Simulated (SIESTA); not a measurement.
# AgPd under changes of volume

One of the cells (16.322 Å³/atom); the others are scaled copies at fixed shape and fractional positions:

```xyz
2
Lattice="1.4213 0.8206 4.6650 -1.4213 0.8206 4.6650 0.0000 -1.6412 4.6650" Properties=species:S:1:pos:R:3 pbc="T T T"
Ag    0.0000    0.0000    0.0000
Pd    0.0000    0.0000    6.9976
```

The cell comes from a database or a generator and needn't be the stable form of this composition.

| Item | Value |
| --- | --- |
| Program | SIESTA 5.4.2 |
| Functional | PBE |
| Potentials or basis | PseudoDojo 0.4 standard (PBE files) |
| Basis | DZP (energy shift 0.003 Ry; two zetas on semicore shells) |
| Grid cutoff | 800 Ry |
| Energy shift | 0.003 Ry |
| k mesh | 11 × 11 × 11 |
| Occupations | fermi-dirac, width 0.05 eV |
| Spin | no spin polarisation |

```tsv
volume (Å³/atom)	energy over the lowest point (meV/atom)	pressure (GPa)
15.042	?	?
15.362	39.23	11.5
15.682	19.96	7.9
16.322	1.24	1.9
16.642	0.00	-0.5
16.963	3.68	-2.9
```

Q: What does the run at 15.042 Å³/atom give?

A: Energy over the lowest point 66.17 meV/atom; pressure 15.6 GPa.

Worked out: A Birch-Murnaghan fit of order 3 (a polynomial in V^(-2/3)) to the other rows has its minimum at 16.55 Å³/atom with B0 = V·E''(V) = 125 GPa and B' = 5.5 at fixed shape and positions, which overstates the stiffness. It gives 66.17 meV/atom at 15.042 Å³/atom, against the run's 66.17, and -dE/dV = 15.6 GPa, against 15.6.

Energies are extrapolated to zero smearing.

Caveats: short orbitals over semicore shells can move pressures by several GPa; the basis of atomic orbitals isn't converged, which shifts pressures, moduli and gaps.

Timing: 6 timed runs behind this (PBE single point; inputs of 2 atoms) took 3.2 to 4.1 min of wall time each (median 3.6 min), on one thread of Arm Neoverse V1. Launch command of the longest: `siesta AgPd.fdf > AgPd.out 2>&1`. The hosts were shared with other jobs.
